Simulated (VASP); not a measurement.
Set up this calculation in VASP 6.6.1, as the native input.

```yaml
Task: single point
Functional: PBE
Potentials_or_basis: VASP PAW PBE potentials, release 64 (Ba_sv, O)
Cutoff: 520 eV
k_mesh: 10 × 10 × 10
Occupations: gaussian, width 0.05 eV
Spin: no spin polarisation
Dipole_correction: no
Further_INCAR_settings: ALGO = Fast; EDIFF = 1e-06; NBANDS = 18
```

The structure of BaO2 lies in POSCAR:

```
BaO2
1.0
   -1.9940383506      1.9173445679      3.4618286095
    1.9940383506     -1.9173445679      3.4618286095
    1.9940383506      1.9173445679     -3.4618286095
Ba O
1 2
Direct
    0.0000000000      0.0000000000      0.0000000000
    0.3922837480      0.3922837480      0.0000000000
    0.6077162520      0.6077162520      0.0000000000
```

The cell isn't the ideal one: strain +0.0400 x Voigt [1, 0, 0, 0, 0, 0], atoms carried along.

One way to write it, as run:

INCAR

```
  PREC = Accurate
  ENCUT = 520
  EDIFF = 1E-6
  ISMEAR = 0
  SIGMA = 0.05
  LREAL = F
  LASPH = T
  NELM = 100
  ALGO = Fast
  ISIF = 2
  LWAVE = F
  LCHARG = T
  GGA = PE
  LELF = T
  LVHAR = T
  NBANDS = 18
```

KPOINTS

```
regular mesh
0
Gamma
  10 10 10
```

Potentials or basis: VASP PAW PBE potentials, release 64 (Ba_sv, O).

Run with:

```bash
$ cat potpaw_PBE.64/Ba_sv/POTCAR potpaw_PBE.64/O/POTCAR > POTCAR
$ mpirun -np 1 vasp_std > vasp.out
```

It gave:

```
Pressure               : -0.9 GPa
Largest force          : 0.237 eV/Å
Band gap on the k mesh : 2.10 eV, direct
```

Caveat: spin-orbit coupling is left out, which moves the levels of the heavy elements.

Run time: 3.2 min on 1 thread of AMD EPYC 9R45 (Zen 5), on a shared host, peak memory 0.29 GiB.
